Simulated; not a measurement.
**SnSb: single run**

The command:

```bash
dft run input.yaml --threads 1 --pin off --max-ram 2560MiB --backend cpu --events-out ev --progress --plain --runs-dir out
```

Input:

```yaml
crystal:
  lattice:
    - [0.0, 3.105016, 3.105016]
    - [3.105016, 0.0, 3.105016]
    - [3.105016, 3.105016, 0.0]
  atoms:
    - { symbol: Sn, position: [0.0, 0.0, 0.0], spin: 0.2 }
    - { symbol: Sb, position: [0.5, 0.5, 0.5], spin: 0.2 }
  symmetry: { tolerance: 0.0003 }
kpoints:
  mp_grid: { grid: [5, 5, 5], shift: [0, 0, 0] }
magnetization:
  spin_polarized: true
scf:
  occupations: { method: fermi_dirac }
hamiltonian:
  pseudopotentials: { kind: paw }
  xc: pbe
basis:
  ecutwfc: 420
output:
  forces: true
  stress: true
  eigenvalues: true
```

Origin of the cell: a database entry, scaled a little.

The smearing width isn't typed, so it takes its default of 0.1 eV.

Output (shortened):

```
SCF iter   1: F=—  HF=-12508.688966 eV  Δρ=1.28e-2  dr2=1.12e-1  dr2_m=5.57e-2  M=0.034 μB ∫|m|=0.034 μB
SCF iter   2: F=—  HF=-12508.688424 eV  Δρ=9.18e-3  dr2=6.81e-2  dr2_m=2.78e-2  M=0.026 μB ∫|m|=0.026 μB
SCF iter   3: F=—  HF=-12508.692561 eV  Δρ=5.82e-3  dr2=2.41e-3  dr2_m=1.39e-2  M=0.021 μB ∫|m|=0.021 μB
SCF iter   4: F=—  HF=-12508.691989 eV  Δρ=3.84e-3  dr2=8.93e-4  dr2_m=6.94e-3  M=0.016 μB ∫|m|=0.016 μB
SCF iter   5: F=—  HF=-12508.692566 eV  Δρ=2.62e-3  dr2=2.52e-4  dr2_m=3.47e-3  M=0.013 μB ∫|m|=0.013 μB
SCF iter   6: F=—  HF=-12508.693101 eV  Δρ=1.84e-3  dr2=4.51e-5  dr2_m=1.74e-3  M=0.010 μB ∫|m|=0.010 μB
SCF iter   7: F=—  HF=-12508.693265 eV  Δρ=1.28e-3  dr2=8.49e-6  dr2_m=8.72e-4  M=0.008 μB ∫|m|=0.008 μB
SCF iter   8: F=—  HF=-12508.693359 eV  Δρ=9.15e-4  dr2=6.29e-6  dr2_m=4.38e-4  M=0.006 μB ∫|m|=0.006 μB
SCF iter   9: F=—  HF=-12508.693467 eV  Δρ=3.89e-5  dr2=7.96e-7  dr2_m=5.75e-7  M=0.001 μB ∫|m|=0.002 μB
SCF iter  10: F=—  HF=-12508.693468 eV  Δρ=1.87e-5  dr2=2.55e-7  dr2_m=1.23e-7  M=0.001 μB ∫|m|=0.001 μB
SCF iter  11: F=—  HF=-12508.693469 eV  Δρ=2.41e-6  dr2=1.72e-8  dr2_m=7.98e-10  M=0.000 μB ∫|m|=0.000 μB
SCF iter  12: F=—  HF=-12508.693469 eV  Δρ=1.08e-6  dr2=1.79e-9  dr2_m=1.73e-10  M=-0.000 μB ∫|m|=0.000 μB
SCF iter  13: F=—  HF=-12508.693469 eV  Δρ=4.24e-7  dr2=1.73e-10  dr2_m=4.95e-11  M=-0.000 μB ∫|m|=0.000 μB
SCF iter  14: F=-12508.693469 eV  HF=-12508.693469 eV  Δρ=8.83e-8  dr2=1.75e-12  dr2_m=3.42e-12  M=-0.000 μB ∫|m|=0.000 μB
WARN: the starting moments were not kept: the SCF closed with an absolute magnetisation of 5.2e-6 μB, where they sum to 0.4 μB in size (2 sites). That is at most 0.1 of that sum. Measured as […]
SCF 1 converged in 14 iterations: F = -12508.693469 eV  dr2 = 1.75e-12
SCF converged after 14 iterations
Magnetization: -0.0000 μB (14.5000 up, 14.5000 down)
Absolute magnetization: 0.0000 μB (∫|ρ↑−ρ↓|, with the PAW one-centre terms)
Spin contamination: 0.0000 ħ² per cell (⟨S²⟩ above its minimum at these occupations)
Per-site moments (μB) at R_I (Å): [(1.014e-6, 1.280819), (-2.470e-6, 1.280819)]
Free energy (F): -12508.693469 eV
Harris-Foulkes:  -12508.693469 eV  (|F-HF|=1.09e-11)
Internal energy: -12508.655684 eV  (E = F + TS)
E sigma→0 (E₀):  -12508.674576 eV
Entropy (-TS):   -0.037785 eV (-18.893 meV/atom)
Fermi energy:    9.503907 eV
--- Per-component energies (eV) ---
  E_band       = -268.522491
  E_kinetic    = 392.416812
  E_local      = -2511.179629  (includes V_loc(G=0)·N_el)
  E_nonlocal   = 329.973581
  E_hartree    = 1280.836844
  E_xc         = -520.519339
  E_vxc        = -191.636355  (∫ρ·V_xc dr)
  E_paw        = -8711.669574  (= ΣΔE_a)
  E_vpaw       = -849.770541  (= ΣTr[D̂ρ^β])
  E_aug_tail   = -0.000002  (compensation charges beyond the density's cutoff)
  E_ewald      = -2768.514378
  E_smearing   = -0.037785  (= −TS)
  Σ components = -12508.693469   (vs F -12508.693469, Δ=0.00e0)
--- Forces (eV/Å), atoms counted from 1 ---
  atom   1  Sn    -0.000000     0.000000    -0.000000
  atom   2  Sb     0.000000    -0.000000    -0.000000
  max |Σ_I F_I| component: 0.0 eV/Å
--- Stress (GPa, compression-positive) ---
       -0.555261       0.000000       0.000000
        0.000000      -0.555261      -0.000000
        0.000000      -0.000000      -0.555261
  P = ⅓ Tr σ = -0.5553 GPa (-5.553 kbar)
```

Caveats: a starting moment was lost; no moments, though an odd count or open d shells may carry them; no spin-orbit coupling, though heavy elements are present; the k mesh is coarse if the cell is a metal.

The run took 2.2 s on 1 thread of Arm Neoverse V1 (shared host), peak memory 0.3 GiB, from the program's own first density.
